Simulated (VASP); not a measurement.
# TiH2 (I4/mmm) in VASP: notebook

One crystal, TiH2, is run at these levels: PBE; tasks: single point.

Program: VASP 6.6.1. These are calculated values, not measurements. Logs are shortened: lines on timing, memory, paths and dates and some standing lists are left out, and cuts for length are marked.

**1. The crystal as given**

It takes space group I4/mmm (No. 139, tetragonal). Conventional cell: a = 3.193 Å, b = 3.193 Å, c = 4.267 Å, α = 90.00°, β = 90.00°, γ = 90.00°. Ti (site symmetry 4/mmm) is surrounded by 8 H at 1.92 Å. H (site symmetry -4m2) is surrounded by 4 Ti at 1.92 Å and 2 H at 2.13 Å.

**2. Single point, PBE**

Contents of INCAR:

```
SYSTEM = TiH2
  PREC = Accurate
  ENCUT = 400
  EDIFF = 1E-6
  ISMEAR = -1
  SIGMA = 0.2
  LREAL = .False.
  LASPH = .True.
  NELM = 100
  ALGO = Normal
  ISIF = 2
  LWAVE = .False.
  LCHARG = .False.
  GGA = PE
  NBANDS = 14
  ADDGRID = .False.
```

Contents of KPOINTS:

```
Automatic mesh
0
Gamma
  13 13 13
  0 0 0
```

Contents of POSCAR:

```
TiH2
1.0
   -1.5965000000      1.5965000000      2.1335000000
    1.5965000000     -1.5965000000      2.1335000000
    1.5965000000      1.5965000000     -2.1335000000
Ti H
1 2
Direct
    0.0000000000      0.0000000000      0.0000000000
    0.2500000000      0.7500000000      0.5000000000
    0.7500000000      0.2500000000      0.5000000000
```

Potentials or basis: VASP PAW PBE potentials, release 64 (Ti_sv, H).

On the command line:

```sh
> cat potpaw_PBE.64/Ti_sv/POTCAR potpaw_PBE.64/H/POTCAR > POTCAR
> mpirun -np 1 vasp_std > vasp.out
```

OUTCAR:

```text
SYSTEM = TiH2
   PREC = Accurate
   ENCUT = 400
   EDIFF = 1E-6
   ISMEAR = -1
   LREAL = .False.
   LASPH = .True.
   NELM = 100
   ISIF = 2
   GGA = PE

 Found    196 irreducible k-points:

 Following reciprocal coordinates:
            Coordinates               Weight
  0.000000  0.000000  0.000000      1.000000
  0.076923  0.000000  0.000000      8.000000
  0.153846  0.000000 -0.000000      8.000000
  0.230769  0.000000 -0.000000      8.000000
  0.307692  0.000000 -0.000000      8.000000
  0.384615  0.000000 -0.000000      8.000000
   k-points           NKPTS =    196   k-points in BZ     NKDIM =    196   number of bands    NBANDS=     14
   number of dos      NEDOS =    301   number of ions     NIONS =      3
   total plane-waves  NPLWV =   8000
   dimension x,y,z NGX =    20 NGY =   20 NGZ =   20
   dimension x,y,z NGXF=    40 NGYF=   40 NGZF=   40
   ions per type =               1   2
   NGX,Y,Z   is equivalent  to a cutoff of  10.70, 10.70, 10.70 a.u.
   NGXF,Y,Z  is equivalent  to a cutoff of  21.41, 21.41, 21.41 a.u.
 SYSTEM =  TiH2
   PREC   = accura    normal or accurate (medium, high low for compatibility)
   ISTART =      0    job   : 0-new  1-cont  2-samecut
   ICHARG =      2    charge: 1-file 2-atom 10-const
   ISPIN  =      1    spin polarized calculation?
   LNONCOLLINEAR =      F non collinear calculations
   LSORBIT =      F    spin-orbit coupling
   LASPH  =      T    aspherical Exc in radial PAW
   ENCUT  =  400.0 eV  29.40 Ry    5.42 a.u.   5.07  5.07  5.07*2*pi/ulx,y,z
   NELM   =    100;   NELMIN=  2; NELMDL= -5     # of ELM steps
   EDIFF  = 0.1E-05   stopping-criterion for ELM
   LREAL  =      F    real-space projection
   EDIFFG = 0.1E-04   stopping-criterion for IOM
   NSW    =      0    number of steps for IOM
   IBRION =     -1    ionic relax: 0-MD 1-quasi-New 2-CG
   NFREE  =      0    steps in history (QN), initial steepest desc. (CG)
   ISIF   =      2    stress and relaxation
   ISYM   =      2    0-nonsym 1-usesym 2-fastsym
   POTIM  = 0.5000    time-step for ionic-motion
   TEBEG  =    0.0;   TEEND  =   0.0 temperature during run
   PSTRESS=    0.0 pullay stress
   NELECT =      14.0000    total number of electrons
   NUPDOWN=      -1.0000    fix difference up-down
   EMIN   =  10.00;   EMAX   =-10.00  energy-range for DOS
   EFERMI =   0.00;   METHOD = LEGACY
   ISMEAR =    -1;   SIGMA  =   0.20  broadening in eV -4-tet -1-fermi 0-gaus
   EFERMI_NEDOS =   21; number of points for ismear=-14 and -15
   IALGO  =     38    algorithm
   IMIX   =      4    mixing-type and parameters
     AMIX     =   0.40;   BMIX     =  1.00
     AMIX_MAG =   1.60;   BMIX_MAG =  1.00
  volume/ion in A,a.u.               =       7.25        48.93
  Fermi-wavevector in a.u.,A,eV,Ry     =   1.413472  2.671076 27.183139  1.997904
  Thomas-Fermi vector in A             =   2.535114
   LORBIT       =      0    0 simple, 1 ext, 2 COOP (PROOUT), +10 PAW based schemes
   GGA     = PE    functional components
   LHFCALC =     F    Hartree Fock is set to
   AEXX    =    0.0000 exact exchange contribution
   IVDW    =     0    specifies the selected vdW correction
   LEPSILON=     F    determine dielectric tensor
   LRPA    =     F    only Hartree local field effects (RPA)
 non-spin polarized calculation
  energy-cutoff  :      400.00
  volume of cell :       21.75
 maximum number of plane-waves:       415
   NGX = 11   NGY = 11   NGZ = 11

 number of electron      14.0000014 magnetization

 Free energy of the ion-electron system (eV)
  ---------------------------------------------------
  ext. energy  EPLUGINS =         0.00000000
  ---------------------------------------------------
  free energy    TOTEN  =       -16.15287149 eV

  energy without entropy =      -15.98235912  energy(sigma->0) =      -16.06761531

 E-fermi :   7.7163     XC(G=0): -11.5300

 val. band max:        7.7081651700   @ k =   0.0769   0.0769   0.0769
 cond. band min:       7.7196712477   @ k =  -0.0769   0.1538   0.0769
 fundamental gap:      0.0115060776
 Fermi energy:         7.7162798742

 k-point     1 :       0.0000    0.0000    0.0000
  band No.  band energies     occupation
      1     -49.5005      2.00000
      2     -25.5902      2.00000
      3     -25.5902      2.00000
      4     -25.5797      2.00000
      5      -2.7614      2.00000
      6       7.4000      1.65878
      7       7.4000      1.65877
      8       7.6878      1.07110
      9       8.2511      0.12901
     10       9.0148      0.00302
     11       9.4107      0.00042
     12      21.8802      0.00000
     13      23.2958      0.00000
     14      23.2958      0.00000

 k-point     2 :       0.0769    0.0000    0.0000
  band No.  band energies     occupation
      1     -49.4971      2.00000
      2     -25.6103      2.00000
      3     -25.5937      2.00000
      4     -25.5846      2.00000
      5      -2.6158      2.00000
      6       6.4352      1.99670
      7       7.4570      1.57040
      8       7.6469      1.17164
      9       8.9878      0.00346
     10       9.3647      0.00053
     11       9.4174      0.00040
     12      20.6808      0.00000
     13      23.3396      0.00000
     14      23.5369      0.00000

 k-point     3 :       0.1538    0.0000   -0.0000
  band No.  band energies     occupation
      1     -49.4882      2.00000
      2     -25.6729      2.00000
      3     -25.6037      2.00000
      4     -25.5910      2.00000
      5      -2.1996      2.00000
      6       5.2392      1.99999
      7       7.5815      1.32482
      8       7.7953      0.80500
      9       8.9623      0.00393
     10       9.2756      0.00082
     11      10.8517      0.00000
     12      18.9922      0.00000
     13      22.4775      0.00000
     14      23.3927      0.00000

 k-point     4 :       0.2308    0.0000   -0.0000
  band No.  band energies     occupation
      1     -49.4755      2.00000
      2     -25.7609      2.00000
      3     -25.6177      2.00000
      4     -25.5990      2.00000
      5      -1.5614      2.00000
      6       4.2275      2.00000
      7       7.6456      1.17487
      8       7.9372      0.49782
      9       9.0830      0.00215
     10       9.2588      0.00089
     11      12.0757      0.00000
     12      17.4111      0.00000
     13      21.1402      0.00000
     14      23.1938      0.00000

 k-point     5 :       0.3077    0.0000   -0.0000
  band No.  band energies     occupation
      1     -49.4623      2.00000
      2     -25.8532      2.00000
      3     -25.6326      2.00000
      4     -25.6075      2.00000
      5      -0.8014      2.00000
      6       3.4376      2.00000
      7       7.5804      1.32715
      8       7.9552      0.46484
      9       9.4101      0.00042
     10       9.4270      0.00039
     11      12.7813      0.00000
     12      16.0188      0.00000
     13      20.4598      0.00000
     14      22.4612      0.00000

 k-point     6 :       0.3846    0.0000   -0.0000
  band No.  band energies     occupation
      1     -49.4513      2.00000
      2     -25.9286      2.00000
      3     -25.6448      2.00000
      4     -25.6144      2.00000
      5      -0.0739      2.00000
      6       2.8884      2.00000
      7       7.4675      1.55246
      8       7.8841      0.60355
      9       9.6994      0.00010
     10       9.8037      0.00006
     11      12.8176      0.00000
     12      15.0393      0.00000
     13      20.4946      0.00000
     14      21.5822      0.00000

 [... further k-points ...]

------------------------ aborting loop because EDIFF is reached ----------------------------------------

  FORCE on cell =-STRESS in cart. coord.  units (eV):
  Direction    XX          YY          ZZ          XY          YZ          ZX
  --------------------------------------------------------------------------------------
  -------------------------------------------------------------------------------------
  Total       -0.3010779     -0.3010779      0.0616508      0.0000000     -0.0000000      0.0000000
  in kB      -22.1768061    -22.1768061      4.5410746      0.0000000     -0.0000000      0.0000000
  external PRESSURE =     -13.2708458 kB  Pullay stress =       0.0000000 kB

 VOLUME and BASIS-vectors are now :
 -----------------------------------------------------------------------------
  energy-cutoff  :      400.00
  volume of cell :       21.75
      direct lattice vectors                 reciprocal lattice vectors
    -1.596500000  1.596500000  2.133500000     0.000000000  0.313185092  0.234356691
     1.596500000 -1.596500000  2.133500000     0.313185092  0.000000000  0.234356691
     1.596500000  1.596500000 -2.133500000     0.313185092  0.313185092  0.000000000

 POSITION                                       TOTAL-FORCE (eV/Angst)
 -----------------------------------------------------------------------------------
      0.00000      0.00000      0.00000         0.000000     -0.000000     -0.000000
      1.59650     -0.00000      1.06675        -0.000000      0.000000     -0.000000
     -0.00000      1.59650      1.06675         0.000000     -0.000000      0.000000
 -----------------------------------------------------------------------------------
    total drift:                               -0.000000     -0.000000      0.000000

  FREE ENERGIE OF THE ION-ELECTRON SYSTEM (eV)
  ---------------------------------------------------
  free  energy   TOTEN  =       -16.1528714919 eV

  energy  without entropy=      -15.9823591197  energy(sigma->0) =      -16.06761531
```

Wall time 27 s (1 thread of AMD EPYC 7R13 (Zen 3), shared host); peak memory 0.12 GiB.

These settings aren't checked as converged: the numbers below hold their error.

Results:

```
Free energy            : -16.1529 eV
Pressure               : -1.3 GPa
Band gap on the k mesh : none (metal or under the smearing width)
```

**3. Single point, PBE**

Edit INCAR of step 2 so:

```diff
@@ -5,3 +5,3 @@
   ISMEAR = -1
-  SIGMA = 0.2
+  SIGMA = 0.1
   LREAL = .False.
```

KPOINTS is that of step 2.

POSCAR is that of step 2.

Potentials or basis: VASP PAW PBE potentials, release 64 (Ti_sv, H).

On the command line:

```sh
> cat potpaw_PBE.64/Ti_sv/POTCAR potpaw_PBE.64/H/POTCAR > POTCAR
> mpirun -np 1 vasp_std > vasp.out
```

It took 25 s on 1 thread of AMD EPYC 7R13 (Zen 3), shared host; peak memory 0.12 GiB.

These settings aren't checked as converged: the numbers below hold their error.

What came out:

```yaml
Free_energy: -16.0870 eV
Pressure: -1.9 GPa
Band_gap_on_the_k_mesh: none (metal or under the smearing width)
```

**4. Single point, PBE**

Edit INCAR of step 3 so:

```diff
@@ -5,3 +5,3 @@
   ISMEAR = -1
-  SIGMA = 0.1
+  SIGMA = 0.05
   LREAL = .False.
```

KPOINTS is that of step 3.

POSCAR is that of step 3.

Potentials or basis: VASP PAW PBE potentials, release 64 (Ti_sv, H).

On the command line:

```sh
> cat potpaw_PBE.64/Ti_sv/POTCAR potpaw_PBE.64/H/POTCAR > POTCAR
> mpirun -np 1 vasp_std > vasp.out
```

OUTCAR:

```text
SYSTEM = TiH2
   PREC = Accurate
   ENCUT = 400
   EDIFF = 1E-6
   ISMEAR = -1
   LREAL = .False.
   LASPH = .True.
   NELM = 100
   ISIF = 2
   GGA = PE

 Found    196 irreducible k-points:

 Following reciprocal coordinates:
            Coordinates               Weight
  0.000000  0.000000  0.000000      1.000000
  0.076923  0.000000  0.000000      8.000000
  0.153846  0.000000 -0.000000      8.000000
  0.230769  0.000000 -0.000000      8.000000
  0.307692  0.000000 -0.000000      8.000000
  0.384615  0.000000 -0.000000      8.000000
[... 181 lines left out ...]
  --------------------------------------------------------------------------------------
  -------------------------------------------------------------------------------------
  Total       -0.2675718     -0.2675718     -0.3147605      0.0000000      0.0000000      0.0000000
  in kB      -19.7088091    -19.7088091    -23.1846382      0.0000000      0.0000000      0.0000000
  external PRESSURE =     -20.8674188 kB  Pullay stress =       0.0000000 kB

 VOLUME and BASIS-vectors are now :
 -----------------------------------------------------------------------------
  energy-cutoff  :      400.00
  volume of cell :       21.75
      direct lattice vectors                 reciprocal lattice vectors
    -1.596500000  1.596500000  2.133500000     0.000000000  0.313185092  0.234356691
     1.596500000 -1.596500000  2.133500000     0.313185092  0.000000000  0.234356691
     1.596500000  1.596500000 -2.133500000     0.313185092  0.313185092  0.000000000

 POSITION                                       TOTAL-FORCE (eV/Angst)
 -----------------------------------------------------------------------------------
      0.00000      0.00000      0.00000         0.000000      0.000000     -0.000000
      1.59650     -0.00000      1.06675        -0.000000     -0.000000      0.000000
     -0.00000      1.59650      1.06675        -0.000000      0.000000     -0.000000
 -----------------------------------------------------------------------------------
    total drift:                               -0.000000     -0.000000      0.000000

  FREE ENERGIE OF THE ION-ELECTRON SYSTEM (eV)
  ---------------------------------------------------
  free  energy   TOTEN  =       -16.0695878587 eV

  energy  without entropy=      -16.0580747443  energy(sigma->0) =      -16.06383130
```

OSZICAR:

```text
N       E                     dE             d eps       ncg     rms          rms(c)
DAV:   1     0.847667331709E+02    0.84767E+02   -0.61172E+03  5514   0.970E+02
DAV:   2    -0.142670866132E+02   -0.99034E+02   -0.95302E+02  5902   0.274E+02
DAV:   3    -0.185071927222E+02   -0.42401E+01   -0.42116E+01  7092   0.601E+01
DAV:   4    -0.185896320150E+02   -0.82439E-01   -0.82392E-01  6144   0.775E+00
DAV:   5    -0.185916018229E+02   -0.19698E-02   -0.19698E-02  6476   0.109E+00    0.136E+01
DAV:   6    -0.161642471148E+02    0.24274E+01   -0.32418E+00  5680   0.303E+01    0.287E+00
DAV:   7    -0.160795661045E+02    0.84681E-01   -0.32646E-01  6748   0.463E+00    0.138E+00
DAV:   8    -0.160690332971E+02    0.10533E-01   -0.61719E-02  6306   0.324E+00    0.540E-01
DAV:   9    -0.160699580132E+02   -0.92472E-03   -0.53141E-03  7870   0.970E-01    0.178E-01
DAV:  10    -0.160695970328E+02    0.36098E-03   -0.99083E-04  5824   0.511E-01    0.207E-02
DAV:  11    -0.160695897401E+02    0.72927E-05   -0.46642E-05  6046   0.851E-02    0.119E-02
DAV:  12    -0.160695879767E+02    0.17634E-05   -0.91156E-07  5140   0.126E-02    0.307E-03
DAV:  13    -0.160695878587E+02    0.11798E-06   -0.34972E-07  3014   0.647E-03
   1 F= -.16069588E+02 E0= -.16063831E+02  d E =-.115131E-01
```

Run time: 24 s. Hardware: 1 thread of AMD EPYC 7R13 (Zen 3), shared host; peak memory 0.12 GiB.

The run converged, but some of its settings lie outside the range that counts as converged, so its numbers aren't taken as properties of the crystal.

What came out:

```yaml
Free_energy: -16.0696 eV
Pressure: -2.1 GPa
Band_gap_on_the_k_mesh: none (metal or under the smearing width)
```

**5. Single point, PBE**

Edit INCAR of step 4 so:

```diff
@@ -5,3 +5,3 @@
   ISMEAR = -1
-  SIGMA = 0.05
+  SIGMA = 0.02
   LREAL = .False.
```

KPOINTS is that of step 4.

POSCAR is that of step 4.

On the command line:

```sh
> cat potpaw_PBE.64/Ti_sv/POTCAR potpaw_PBE.64/H/POTCAR > POTCAR
> mpirun -np 1 vasp_std > vasp.out
```

Wall time 24 s (1 thread of AMD EPYC 7R13 (Zen 3), shared host); peak memory 0.12 GiB.

These settings aren't checked as converged: the numbers below hold their error.

What came out:

* Free energy: -16.0651 eV
* Pressure: -2.1 GPa
* Band gap on the k mesh: none (metal or under the smearing width)

**6. The reference run**

An earlier run on the cell as given: functional PBE; potentials or basis VASP PAW PBE potentials, release 64 (Ti_sv, H); cutoff 520 eV; k mesh 12 × 12 × 12; occupations fermi-dirac, width 0.05 eV; no spin polarisation.

* Pressure: -1.0 GPa
* Band gap on the k mesh: none (metal or under the smearing width)
